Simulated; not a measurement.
# CuF2 (P2_1/c): energies of magnetic orders, part 3 of 3

Which of a few magnetic orders of CuF2 (P2_1/c) is lowest at one geometry?

DFT PBE+U (U_eff = 4 eV on Cu 3d), scalar-relativistic, plane waves, PAW. The steps go on from the part before. The runs add the D3(BJ) dispersion term to the functional named.

## 7. Seeking zero pressure in the chosen order

input.yaml

```yaml
crystal:
  lattice:
    - [2.7703348001, 0.0, -4.5854784222]
    - [0.0, 4.543206285, 0.0]
    - [4.0070111807, 0.0, 4.6933271616]
  atoms:
    - { symbol: Cu, position: [0.0, 0.0, 0.0], spin: 0.82 }
    - { symbol: Cu, position: [-0.5, 0.5, 0.0], spin: -0.82 }
    - { symbol: F, position: [-0.1624969057, 0.3037419879, 0.1280729115] }
    - { symbol: F, position: [0.1624969057, 0.8037419879, 0.3719270885] }
    - { symbol: F, position: [-0.3375030943, 0.6962580121, 0.3719270885] }
    - { symbol: F, position: [-0.6624969057, 0.1962580121, 0.1280729115] }
    - { symbol: Cu, position: [0.5, 0.0, 0.5], spin: -0.82 }
    - { symbol: Cu, position: [0.0, 0.5, 0.5], spin: 0.82 }
    - { symbol: F, position: [0.3375030943, 0.3037419879, 0.6280729115] }
    - { symbol: F, position: [0.6624969057, 0.8037419879, 0.8719270885] }
    - { symbol: F, position: [0.1624969057, 0.6962580121, 0.8719270885] }
    - { symbol: F, position: [-0.1624969057, 0.1962580121, 0.6280729115] }
basis:
  ecutwfc: 420
  ecutrho_ratio: 4
kpoints:
  mp_grid: { grid: [4, 4, 4] }
hamiltonian:
  xc: pbe
  hubbard: { sites: [{ species: Cu, l: d, u_eff: 4.0 }] }
  dispersion: d3bj
scf:
  occupations: { method: gaussian, width: 0.05 }
  lower_state_search: "off"
output:
  forces: true
  stress: true
  eigenvalues: true
  populations: true
magnetization:
  spin_polarized: true
relax:
  f_tol: 0.01
  max_steps: 30
  cell: { stress_tol: 0.05 }
checkpoint:
  read: start.run
  write: ck
  compress: false
  write_wavefunctions: false
  write_every: 100000
```

start.run is the folder with the converged state of an earlier run on this cell.

Started as:

```bash
$ dft run input.yaml --threads 8 --pin off --max-ram 22528MiB --backend cpu --events-out ev --progress --plain --runs-dir out
```

The program printed:

```text
Warning: checkpoint.read: spin seed differs: saved d73b96cbdd59…, current 6335a6d7609d…; the loaded state replaces the seed-built initial guess (but the starting_ns of a DFT+U solve that opens without the state's occupation matrices), so the run may converge into the producing seed's basin, or, where the symmetry group that follows from this deck's starting moments and starting_ns does not hold the saved magnetisation, lose that magnetisation at its first build. Where atoms have moved since the state was saved, this difference can also decide whether moments are moved with them. A self-consistent run of this deck without the state starts from its starting moments and, under a DFT+U term, its starting_ns
Warning: RAYON_NUM_THREADS=8 ignored (pool sized by the plan → 8); use --threads N
Cu: projections on atomic orbitals take those of the free atom [Ne] 3s2 3p6 3d10 4s1, of charge +0.00 (hamiltonian.pseudopotentials.projection_atoms); the dataset's partial waves leave at most 2.0e-6 of an orbital's norm unspanned inside its sphere
F: projections on atomic orbitals take those of the free atom [He] 2s2 2p5, of charge +0.00 (hamiltonian.pseudopotentials.projection_atoms); the dataset's partial waves leave at most 1.6e-8 of an orbital's norm unspanned inside its sphere
Engine: dft, aarch64-unknown-linux-gnu
Pseudopotentials: kind: paw
Pseudopotential: Cu, paw, valence charge 19, recommended cutoff 420 eV (normal), Cu.paw
Pseudopotential: F, paw, valence charge 7, recommended cutoff 420 eV (normal), F.paw
Functional definition: PBE
  parameter kappa = 0.804
  parameter beta = 0.06672455060314922
  exchange = pbe_x(kappa = kappa, mu = beta*pi^2/3)
  correlation = pbe_c(beta = beta)
Crystal: 12 atoms, lattice volume = 142.548 Å³
Basis set: ecut = 420 eV, 2777 PW (Γ), exchange–correlation on 72×64×90 points (8 copies of the dense FFT grid, shifted against one another)
Bands: 82, of which v1, the nominal top of the filled ones, is band 66 counted from 1 (65 counted from 0)
Symmetry: 4 space group operations
Space group: P21/c (ITA 14), of the structure as read, at distance tolerance 5.2e-5 Å
Magnetic group: BNS 14.80 (UNI 87), of the structure as read, at distance tolerance 5.2e-5 Å
k-points: 30 of 64
Non-local potential: Cu, projectors of the file, l = 0: 3, l = 1: 2, l = 2: 3, l = 3: 1
Non-local potential: F, projectors of the file, l = 0: 2, l = 1: 2, l = 2: 1
PAW form: soft (Blöchl's): semilocal exchange-correlation on the pseudo side does not see the compensation charge
PAW one-centre angular grid: Cu, 590 points (default); XC on 64 Gauss nodes
PAW one-centre angular grid: F, 110 points (default); XC on 64 Gauss nodes
Initial density: read from a saved state, or passed on in memory by an earlier SCF of this step, an earlier step, the calling program or the single point that the run made first
Starting moments: Σ|m| = 3.28 μB on 4 of 12 sites; this step starts from the density that it was given
Initial wavefunctions: pseudopotential atomic-orbital guess
Functional: x = pbe(κ = 0.804, μ = 0.2195149727645171), c = pbe(β = 0.06672455060314922)
the translation (0.5, 0, 0.5) carries every atom to within crystal.symmetry.tolerance of an atom of its element with the starting moment reversed, but both spin channels are solved: the run starts from a saved state that isn't shown to keep it, or this solve from the single point that its walk made first
iter 1 solved again at ethr=2.61e-7 eV; its pass at ethr=3.10e-3 eV (dr2=3.44e-4 eV) is discarded
SCF iter   1: F=—  HF=-32962.977848 eV  |F-HF|=—  |Δ(HF+E_count)|=         —  Δρ=3.23e-6 (↑3.22e-6 ↓3.23e-6)  dr2=1.24e-8  dr2_m=4.41e-9  M=0.000 μB ∫|m|=3.687 μB  β_m=0.30  ethr=2.61e-7  ⟨swp⟩=3.0  Hψ=30328  notcnv=0
eigensolver tolerance schedule: the retry pair's looser diagonalisation over-reported the residual by 27803.10 of it (diagonalisation noise at an unbounded share of the residual, at the tolerance the schedule requests for it); recorded, not acted on — ethr = c·dr2/N_el stays at c = 1.0e-1
preconditioner: auto → Resta (q_TF=auto, 2.694 Å⁻¹)  ε∞=4.7  [insulator: Δε(μ)=2.252 eV  Ē_g=16.074 eV  σ=0.050 eV  W_gap=1.00  n_scr=42 (ndim 8)  ℏωp=31.1 eV  f_vac=0.184  D(μ)=0.00/eV (n_scr^D=0)  ε∞_Penn≈4.7]
spin=Collinear: Resta preconditioning applied to the charge; magnetization (m = ρ↑ − ρ↓) channel mixes plain (no charge-response kernel on spin).
SCF iter   2: F=—  HF=-32962.977845 eV  |F-HF|=—  |Δ(HF+E_count)|=   2.72e-6  Δρ=2.69e-6 (↑2.69e-6 ↓2.68e-6)  dr2=6.37e-9  dr2_m=3.60e-9  M=0.000 μB ∫|m|=3.687 μB  β_m=0.65  ethr=9.38e-12  ⟨swp⟩=6.7  Hψ=20571  notcnv=0
SCF iter   3: F=-32962.977845 eV  HF=-32962.977845 eV  |F-HF|=1.67e-10  |Δ(HF+E_count)|=   4.12e-8  Δρ=2.06e-6 (↑1.84e-6 ↓2.06e-6)  dr2=6.42e-9  dr2_m=1.46e-9  M=0.000 μB ∫|m|=3.687 μB  ethr=4.82e-12  ⟨swp⟩=1.3  Hψ=14066  notcnv=0
SCF 1 converged in 3 iterations: F = -32962.977845 eV  dr2 = 6.42e-9
relax step   1: F+E_penalty+E_count = -32962.97784547 eV  Δ(F+E_penalty+E_count) = +0.000e0 eV  max|allowed force component| = 5.652e-2 eV/Å  Δτ_max = 0.0000 Å  P = -0.206 GPa  Ω = 142.548 Å³  (3 SCF iters, dr2 threshold 1.00e-7 eV, accepted)
[... from here on, the SCF cycles and remarks between the steps are left out ...]
relax step   2: F+E_penalty+E_count = -32962.97988786 eV  Δ(F+E_penalty+E_count) = -2.042e-3 eV  max|allowed force component| = 3.838e-2 eV/Å  Δτ_max = 0.0057 Å  P = -0.164 GPa  Ω = 142.613 Å³  energy of the carried Pulay correction = -2.981e-4 eV  (7 SCF iters, dr2 threshold 2.92e-7 eV, accepted)
relax step   3: F+E_penalty+E_count = -32962.98129241 eV  Δ(F+E_penalty+E_count) = -1.405e-3 eV  max|allowed force component| = 5.646e-3 eV/Å  Δτ_max = 0.0101 Å  P = +0.016 GPa  Ω = 142.671 Å³  energy of the carried Pulay correction = -5.644e-4 eV  (9 SCF iters, dr2 threshold 1.64e-7 eV, accepted)
relax step   4: F+E_penalty+E_count = -32962.98061175 eV  Δ(F+E_penalty+E_count) = +6.807e-4 eV  max|allowed force component| = 1.693e-3 eV/Å  Δτ_max = 0.0019 Å  P = -0.040 GPa  Ω = 142.833 Å³  energy of the carried Pulay correction = -1.304e-3 eV  (9 SCF iters, dr2 threshold 1.00e-8 eV, accepted)
relax step   5: F+E_penalty+E_count = -32962.98088612 eV  Δ(F+E_penalty+E_count) = -2.744e-4 eV  max|allowed force component| = 2.839e-3 eV/Å  Δτ_max = 0.0006 Å  P = +0.035 GPa  Ω = 142.771 Å³  energy of the carried Pulay correction = -1.019e-3 eV  (9 SCF iters, dr2 threshold 9.57e-9 eV, rejected (line search))
relax step   6: F+E_penalty+E_count = -32962.98080628 eV  Δ(F+E_penalty+E_count) = -1.945e-4 eV  max|allowed force component| = 2.933e-4 eV/Å  Δτ_max = 0.0006 Å  P = +0.002 GPa  Ω = 142.793 Å³  energy of the carried Pulay correction = -1.121e-3 eV  (10 SCF iters, accepted)
relax step   7: F+E_penalty+E_count = -32962.98192777 eV  Δ(F+E_penalty+E_count) = -1.121e-3 eV  max|allowed force component| = 3.365e-4 eV/Å  Δτ_max = 0.0000 Å  P = +0.018 GPa  Ω = 142.793 Å³  stress off target by 6.53e-2 GPa  SCF on the basis re-selected at this cell (its energy is not comparable with the rows above)  (6 SCF iters)
relax step   8: F+E_penalty+E_count = -32962.98198010 eV  Δ(F+E_penalty+E_count) = -5.233e-5 eV  max|allowed force component| = 3.273e-4 eV/Å  Δτ_max = 0.0014 Å  P = +0.002 GPa  Ω = 142.793 Å³  energy of the carried Pulay correction = -7.524e-6 eV  (7 SCF iters, dr2 threshold 1.07e-8 eV, accepted)
relax step   9: F+E_penalty+E_count = -32962.98205513 eV  Δ(F+E_penalty+E_count) = -7.503e-5 eV  max|allowed force component| = 3.731e-4 eV/Å  Δτ_max = 0.0000 Å  P = +0.003 GPa  Ω = 142.793 Å³  stress off target by 2.24e-2 GPa  SCF on the basis re-selected at this cell (its energy is not comparable with the rows above)  (8 SCF iters)
basis re-selected at this cell: Δ(F+E_penalty+E_count) = -7.503e-5 eV, ΔP = +0.000 GPa vs the last step (what re-selecting the basis moved, of the pressure what is left beyond the Pulay correction that the steps carried, after the strain that the cell walked since its last selection, with what the two solves' SCF thresholds leave and, on support functions, any second-order correction that the steps lacked; it is no measure of the basis error at this ecutwfc). This SCF's stress stands 2.24e-2 GPa from its target on what of the cell is left free (relax.cell.stress_tol is 5.00e-2 GPa) and its largest allowed force component is 3.73e-4 eV/Å (relax.f_tol is 1.00e-2 eV/Å): within both
SCF converged after 8 iterations
Magnetization: 0.0000 μB (66.0000 up, 66.0000 down)
Absolute magnetization: 3.6352 μB (∫|ρ↑−ρ↓|, with the PAW one-centre terms)
Spin contamination: 1.9079 ħ² per cell (⟨S²⟩ above its minimum at these occupations)
Per-site moments (μB) at R_I (Å): [(0.7450736693049848, 0.7947949725894442), (-0.7450740010326786, 0.7947948136375491), (-0.001355012912267288, 0.7947949725894442), (-0.0013550129122673934, 0.7947949725894441), (0.0013552099860348256, 0.7947948136375488), (0.0013552099860347248, 0.7947948136375491), (-0.7450740010326782, 0.7947948136375488), (0.7450736693049844, 0.7947949725894441), (0.0013552099860347216, 0.7947948136375492), (0.001355209986034679, 0.7947948136375492), (-0.001355012912267154, 0.7947949725894442), (-0.0013550129122673663, 0.7947949725894445)]
Free energy (F): -32962.982055 eV
Harris-Foulkes:  -32962.982055 eV  (|F-HF|=5.09e-11)
Internal energy: -32962.982055 eV  (E = F + TS)
E sigma→0 (E₀):  -32962.982055 eV
Fermi energy:    5.489458 eV
--- Per-component energies (eV) ---
  E_band       = -2521.072523
  E_kinetic    = 2823.585873
  E_local      = -25550.228436  (includes V_loc(G=0)·N_el)
  E_nonlocal   = 2148.336800
  E_hartree    = 10851.869394
  E_xc         = -984.344287
  E_vxc        = -1263.878038  (∫ρ·V_xc dr)
  E_hubbard    = 1.972002  (on-site DFT+U / exact-exchange correction)
  E_vhub       = -69.702771  (the Hubbard potential's part of the band-sum identity)
  E_paw        = -8245.575163  (= ΣΔE_a)
  E_vpaw       = -2312.942049  (= ΣTr[D̂ρ^β])
  E_aug_tail   = 0.017901  (compensation charges beyond the density's cutoff)
  E_ewald      = -14006.923852
  E_disp       = -1.692287  (pairwise vdW)
  E_smearing   = -0.000000  (= −TS)
  E_closure    = 0.000000  (closes the sum)
  Σ components = -32962.982055   (vs F -32962.982055, Δ=0.00e0)
--- Forces (eV/Å), atoms counted from 1 ---
  atom   1  Cu    -0.00000000    -0.00000000    -0.00000000
  atom   2  Cu     0.00000000    -0.00000000     0.00000000
  atom   3  F      0.00001533     0.00031014     0.00035254
  atom   4  F     -0.00001533     0.00031014    -0.00035254
  atom   5  F      0.00000190    -0.00030482    -0.00037314
  atom   6  F     -0.00000190    -0.00030482     0.00037314
  atom   7  Cu     0.00000000     0.00000000     0.00000000
  atom   8  Cu    -0.00000000     0.00000000     0.00000000
  atom   9  F     -0.00000190     0.00030482     0.00037314
  atom  10  F      0.00000190     0.00030482    -0.00037314
  atom  11  F     -0.00001533    -0.00031014    -0.00035254
  atom  12  F      0.00001533    -0.00031014     0.00035254
  max |Σ_I F_I| component: 0.00e0 eV/Å
--- Stress (GPa, compression-positive) ---
       -0.012567       0.000000      -0.008410
        0.000000       0.022373      -0.000000
       -0.008411      -0.000000      -0.002150
  P = ⅓ Tr σ = 0.0026 GPa (0.026 kbar)
--- Band table (eV; the first three rows and the last of 60) ---
  k-point 0 ↑: bands = ["-107.1948", "-107.1946", "-106.1825", "-106.1824", "-65.0936", "-65.0936", "-65.0343", "-65.0343", "-63.7775", "-63.7774", "-63.7626", "-63.7625", "-63.4834", "-63.4832", "-63.1369", "-63.1368", "-17.3027", "-16.9012", "-16.7192", "-16.6830", "-16.5798", "-16.5567", "-16.5281", "-16.5280", "-1.5838", "-1.4760", "-1.2292", "-1.0010", "-0.4472", "-0.2062", "-0.1209", "0.0293", "0.3049", "0.3912", "0.4963", "0.7740", "0.7948", "1.1086", "1.1888", "1.2263", "1.2631", "1.5188", "1.6267", "1.6514", "1.6926", "1.7392", "1.7871", "1.9972", "2.0668", "2.1208", "2.2924", "2.4633", "2.6215", "2.7142", "2.9074", "2.9276", "2.9611", "2.9743", "2.9796", "3.2958", "3.3626", "3.4549", "3.5044", "4.1535", "4.2737", "4.3552", "6.9830", "6.9942", "8.8760", "13.3215", "14.3043", "14.4709", "14.4953", "14.7276", "15.0937", "15.3666", "17.6786", "18.4576", "19.1396", "19.1717", "19.3754", "19.4047"]
[... 3 lines left out ...]
Occupation matrices written to <dir>
--- Relaxed structure (7 steps of the walk, 6 accepted, 2 SCFs on fresh bases) ---
  F+E_penalty+E_count = -32962.98205513 eV   max|allowed force component| = 3.731e-4 eV/Å   (the final SCF, on the basis selected at the relaxed cell)
  cell:  # Å, volume = 142.7932 Å³
    - [2.7785171832498317, 8.237619124278432e-19, -4.589188316041851]
    - [3.3666390106477033e-18, 4.568305515503993, 1.217800281351365e-18]
    - [3.981048833094437, 4.227343882298889e-18, 4.674288897266911]
  atoms:
    - { symbol: Cu, position: [-8.685816359166646e-21, 6.463234772125055e-21, -7.523684845803422e-21] }
    - { symbol: Cu, position: [-0.5000000000000001, 0.5000000000000001, 0.0] }
    - { symbol: F, position: [-0.16490064955865336, 0.3022143896917804, 0.12549927390010227] }
    - { symbol: F, position: [0.16490064955865338, 0.8022143896917805, 0.37450072609989776] }
    - { symbol: F, position: [-0.3350999433903444, 0.6977849312110033, 0.37450094928736277] }
    - { symbol: F, position: [-0.6649000566096558, 0.19778493121100324, 0.12549905071263723] }
    - { symbol: Cu, position: [0.49999999999999994, 6.463234772125128e-21, 0.49999999999999994] }
    - { symbol: Cu, position: [5.551115123125783e-17, 0.5000000000000001, 0.5] }
    - { symbol: F, position: [0.3350999433903442, 0.3022150687889969, 0.6254990507126372] }
    - { symbol: F, position: [0.6649000566096557, 0.802215068788997, 0.8745009492873628] }
    - { symbol: F, position: [0.16490064955865347, 0.6977856103082197, 0.8745007260998977] }
    - { symbol: F, position: [-0.16490064955865347, 0.1977856103082197, 0.6254992739001023] }
--- Löwdin populations: 12 sites ---
  site symbol       q [e]    m [muB]
     0     Cu     17.6389     0.7159
     1     Cu     17.6389    -0.7159
     2      F      7.6137    -0.0004
     3      F      7.6137    -0.0004
     4      F      7.6137     0.0004
     5      F      7.6137     0.0004
     6     Cu     17.6389    -0.7159
     7     Cu     17.6389     0.7159
     8      F      7.6137     0.0004
     9      F      7.6137     0.0004
    10      F      7.6137    -0.0004
    11      F      7.6137    -0.0004
  spilling = 0.004054 (of n_electrons = 132.000000)
```

It took 58 s on 8 threads of Arm Neoverse V2, shared host; peak memory 1.2 GiB.

The steps of the relaxation:

```
step  energy from step 1 (meV/atom)  largest force component (eV/Å)  pressure (GPa)  volume (Å³/atom)
   1                            0.0                           0.057           -0.21            11.879
   2                           -0.2                           0.038           -0.16            11.884
   3                           -0.3                           0.006            0.02            11.889
   4                           -0.2                           0.002           -0.04            11.903
   5                           -0.3                           0.003            0.03            11.898
   6                           -0.2                           0.000            0.00            11.899
   7                           -0.3                           0.000            0.02            11.899
   8                           -0.3                           0.000            0.00            11.899
   9                           -0.4                           0.000            0.00            11.899
```

Step 1 is the start. Step 5 was tried and not accepted. Step 7 repeats a cell on a basis chosen anew, so the energy can jump there without a move. Step 9 repeats the geometry before it on a plane-wave basis chosen anew for the final cell, which leaves the energy as it was.

Result: volume 11.899 Å³/atom, pressure 0.00 GPa, mesh gap 2.27 eV, moments in the atoms' spheres Cu 0.75, -0.75 μB.

## 8. Outcome

This closing draws on all 3 parts.

```
                  quantity                                                  value
              orders tried                                                      3
                    lowest      antiferromagnetic, propagation vector (1/2, 0, 0)
      largest moment there                                                0.75 μB
             next above it  antiferromagnetic, in the cell as typed, 1.0 meV/atom
volume in the chosen order                              11.90 Å³/atom at 0.00 GPa
```

**Reading.** Of the orders that kept their pattern, the lowest is: antiferromagnetic, propagation vector (1/2, 0, 0). The next lies 1.0 meV/atom higher, too close to settle here. Only these orders were tried, at zero temperature; the one found in experiment may not be among them. With a Hubbard U or exact exchange the result depends on the state in which the open shell ends, and a lower one can't be excluded.
